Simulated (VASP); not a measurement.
MnAl15N16 (a cell with a defect), 32 atoms in the cell. The cell holds a defect, 32 atoms: a = 6.220 Å, b = 6.220 Å, c = 9.960 Å, α = 90.00°, β = 90.00°, γ = 120.00°.  The cell isn't the ideal one: atoms moved at random, drawn with an rms of 0.05 Å.

* Program: VASP 6.6.1
* Task: relaxation of the atoms
* Functional: PBEsol
* Potentials or basis: VASP PAW PBE potentials, release 64 (Mn_pv, Al, N)
* Cutoff: 450 eV
* k mesh: 3 × 3 × 2
* Occupations: gaussian, width 0.03 eV
* Spin: collinear spin, ferromagnetic start
* Fixed moment: 2 μB
* Hubbard terms: Mn d U = 3.5 eV
* Dq: 0
* Further INCAR settings: LREAL = Auto; ALGO = Normal; EDIFF = 1e-05; ISYM = 0; IBRION = 2; EDIFFG = -0.03; NSW = 60

Potentials or basis: VASP PAW PBE potentials, release 64 (Mn_pv, Al, N).

Launch:

```bash
$ cat potpaw_PBE.64/Mn_pv/POTCAR potpaw_PBE.64/Al/POTCAR potpaw_PBE.64/N/POTCAR > POTCAR
$ mpirun -np 4 vasp_std > vasp.out
```

Hardware: 4 MPI ranks on Intel(R) Xeon(R) 6975P-C (Granite Rapids) (shared host).

Estimate the wall time of this run.

It took 75 min on 4 MPI ranks on Intel(R) Xeon(R) 6975P-C (Granite Rapids), with other jobs on the host, peak memory 0.78 GiB a rank. Counts: scf iterations 332, k points 10, ion steps 21.
